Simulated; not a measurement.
Input for the program (plane-wave DFT, PAW):

```yaml
crystal:
  lattice:
    - [4.1645089002, 0.0, 0.0]
    - [-2.0822544501, 3.6065705019, 0.0]
    - [0.0, 0.0, 6.7705649185]
  atoms:
    - { symbol: Li, position: [0.0, 0.0, 0.1526096514] }
    - { symbol: Li, position: [0.0, 0.0, 0.6526096514] }
    - { symbol: Be, position: [0.3333333333, 0.6666666667, 0.007287299] }
    - { symbol: Be, position: [0.6666666667, 0.3333333333, 0.507287299] }
    - { symbol: Sb, position: [0.3333333333, 0.6666666667, 0.3901030496] }
    - { symbol: Sb, position: [0.6666666667, 0.3333333333, 0.8901030496] }
basis:
  ecutwfc: 500
kpoints:
  mp_grid: { grid: [9, 9, 4] }
  band_path:
    path:
      - [[0.0, 0.0, 0.0], [0.5, 0.0, 0.0], [0.33333333, 0.33333333, 0.0], [0.0, 0.0, 0.0], [0.0, 0.0, 0.5], [0.5, 0.0, 0.5], [0.33333333, 0.33333333, 0.5], [0.0, 0.0, 0.5]]
      - [[0.5, 0.0, 0.5], [0.5, 0.0, 0.0]]
      - [[0.33333333, 0.33333333, 0.5], [0.33333333, 0.33333333, 0.0]]
    npoints: 14
hamiltonian:
  xc: r2scan
scf:
  occupations: { method: gaussian, width: 0.02 }
  n_extra_bands: 15
output:
  forces: true
  stress: true
  eigenvalues: true
  populations: true
  dos: { projected: true, de: 0.02, nscf_kmesh: { grid: [14, 14, 6] } }
  bader: true
  write_density: true
  write_potential: true
  elf: true
  volumetric_format: npy
```

Run as
```bash
dft run input.yaml --threads 1 --pin off --max-ram 2560MiB --backend cpu --events-out ev --progress --plain --runs-dir out
```

Computed with DFT r2SCAN, scalar-relativistic, plane waves, PAW.

Abridged output (iterations and final results):

```
SCF iter   1: F=—  HF=-13597.084793 eV  |F-HF|=—  |Δ(HF+E_count)|=         —  Δρ=4.69e-3  dr2=2.58e-2  dr2_τ=3.69e-2  ethr=1.77e-3  ⟨swp⟩=7.8  Hψ=7044  notcnv=0  defer=99
SCF iter   2: F=—  HF=-13597.160648 eV  |F-HF|=—  |Δ(HF+E_count)|=   7.59e-2  Δρ=2.23e-3  dr2=4.69e-3  dr2_τ=8.26e-5  ethr=6.44e-5  ⟨swp⟩=2.7  Hψ=2543  notcnv=0  defer=315
SCF iter   3: F=—  HF=-13597.161589 eV  |F-HF|=—  |Δ(HF+E_count)|=   9.41e-4  Δρ=8.64e-4  dr2=6.38e-4  dr2_τ=2.15e-5  ethr=1.17e-5  ⟨swp⟩=2.9  Hψ=1449  notcnv=0  defer=315
SCF iter   4: F=—  HF=-13597.161674 eV  |F-HF|=—  |Δ(HF+E_count)|=   8.44e-5  Δρ=1.08e-4  dr2=1.28e-5  dr2_τ=3.92e-7  ethr=1.59e-6  ⟨swp⟩=2.0  Hψ=1221  notcnv=0  defer=315
SCF iter   5: F=—  HF=-13597.161681 eV  |F-HF|=—  |Δ(HF+E_count)|=   6.82e-6  Δρ=3.35e-5  dr2=1.43e-6  dr2_τ=2.36e-8  ethr=3.20e-8  ⟨swp⟩=2.0  Hψ=1665  notcnv=0  defer=315
SCF iter   6: F=-13597.161681 eV  HF=-13597.161681 eV  |F-HF|=1.75e-9  |Δ(HF+E_count)|=   4.94e-7  Δρ=4.69e-6  dr2=2.35e-8  dr2_τ=2.07e-9  ethr=2.50e-10  ⟨swp⟩=13.8  Hψ=9495  notcnv=0
SCF 1 converged in 6 iterations: F = -13597.161681 eV  dr2 = 2.35e-8
SCF converged after 6 iterations
Free energy (F): -13597.161681 eV
Harris-Foulkes:  -13597.161681 eV  (|F-HF|=1.75e-9)
Internal energy: -13597.161681 eV  (E = F + TS)
E sigma→0 (E₀):  -13597.161681 eV
Fermi energy:    8.751339 eV
--- Per-component energies (eV) ---
  E_band       = -541.561808
  E_kinetic    = 497.038851
  E_local      = -3654.839354  (includes V_loc(G=0)·N_el)
  E_nonlocal   = 671.033886
  E_hartree    = 1631.920610
  E_xc         = -313.089052
  E_vxc        = -279.348095  (∫ρ·V_xc dr)
  E_paw        = -9373.790217  (= ΣΔE_a)
  E_vpaw       = -1056.583595  (= ΣTr[D̂ρ^β])
  E_aug_tail   = -0.000208  (compensation charges beyond the density's cutoff)
  E_vtau       = 17.298157  (kinetic-family band-sum trace: ∫τ·v_τ [+ j·A + Jᵃ·Aᵃ] dr)
  E_ewald      = -3056.424218
  E_core_change = 0.988020  (= ΣΔE_core)
  E_smearing   =  0.000000  (= −TS)
--- Forces (eV/Å), atoms counted from 1 ---
  atom   1  Li     0.00000000     0.00000000     0.02133549
  atom   2  Li     0.00000000     0.00000000     0.02133549
  atom   3  Be     0.00000000     0.00000000    -0.01899692
  atom   4  Be     0.00000000     0.00000000    -0.01899692
  atom   5  Sb     0.00000000     0.00000000    -0.00227004
  atom   6  Sb     0.00000000     0.00000000    -0.00227004
--- Stress (GPa, compression-positive) ---
       -0.125023       0.000000       0.000000
        0.000000      -0.125023       0.000000
        0.000000       0.000000      -0.006471
  P = ⅓ Tr σ = -0.0855 GPa (-0.855 kbar)
--- Band table (eV; the first three rows and the last of 36) ---
  k-point 0: bands = ["-40.5235", "-40.5216", "-21.3742", "-21.3742", "-21.3706", "-21.3706", "-21.3691", "-21.3663", "-21.3526", "-21.3526", "-21.3486", "-21.3486", "-3.7959", "-2.2020", "2.0086", "6.6731", "6.6731", "8.0697", "8.0697", "8.1662", "9.6784", "9.6784", "10.0754", "10.7437", "12.0436", "12.0436", "12.0473", "14.3914", "14.3914", "14.5223", "14.6957", "14.6957", "14.9844", "15.7696", "18.6700"]
  k-point 1: bands = ["-40.5232", "-40.5218", "-21.3738", "-21.3738", "-21.3712", "-21.3712", "-21.3687", "-21.3667", "-21.3520", "-21.3520", "-21.3491", "-21.3491", "-3.6344", "-2.5571", "2.7402", "6.6194", "6.8300", "6.8300", "7.7934", "7.7934", "9.8965", "9.8965", "10.2232", "11.1714", "11.3860", "11.3860", "12.7582", "14.5668", "14.9700", "15.3263", "15.3263", "15.4138", "15.4138", "16.8116", "17.1907"]
  k-point 2: bands = ["-40.5225", "-40.5225", "-21.3726", "-21.3726", "-21.3726", "-21.3726", "-21.3677", "-21.3677", "-21.3505", "-21.3505", "-21.3505", "-21.3505", "-3.1774", "-3.1774", "4.4635", "4.4635", "7.2582", "7.2582", "7.2582", "7.2582", "10.4964", "10.4964", "10.4964", "10.4964", "10.6463", "10.6463", "14.4947", "14.4947", "15.2494", "15.2494", "16.6873", "16.6873", "16.6873", "16.6873", "18.0124"]
  k-point 35: bands = ["-40.5222", "-40.5222", "-21.3718", "-21.3718", "-21.3695", "-21.3695", "-21.3612", "-21.3612", "-21.3492", "-21.3492", "-21.3488", "-21.3488", "-1.6763", "-1.6763", "2.3412", "2.3412", "3.5374", "3.5374", "6.3950", "6.3950", "9.9795", "9.9795", "11.7500", "11.7500", "13.5348", "13.5348", "14.7958", "14.7958", "14.9836", "14.9836", "18.5442", "18.5442", "19.5678", "19.5678", "20.7069"]
--- Löwdin populations: 6 sites ---
  site symbol q [e]
     0     Li      2.4149
     1     Li      2.4149
     2     Be      0.7205
     3     Be      0.7205
     4     Sb     16.3896
     5     Sb     16.3896
  spilling = 0.023756 (of n_electrons = 40.000000)
--- Bader charges: 6 sites ---
  site symbol charge [e]  shift [e]
     0     Li      0.8778     0.0005
     1     Li      0.8778     0.0005
     2     Be      1.3417     0.0002
     3     Be      1.3418     0.0002
     4     Sb     -2.2195     0.0008
     5     Sb     -2.2195     0.0008
  estimated error of the sums over rays = 6.0e-4 e
```

The calculation finished and met its thresholds.

Time: 100 s on 1 thread of Intel(R) Xeon(R) 6975P-C (Granite Rapids), on a shared host, peak memory 0.77 GiB.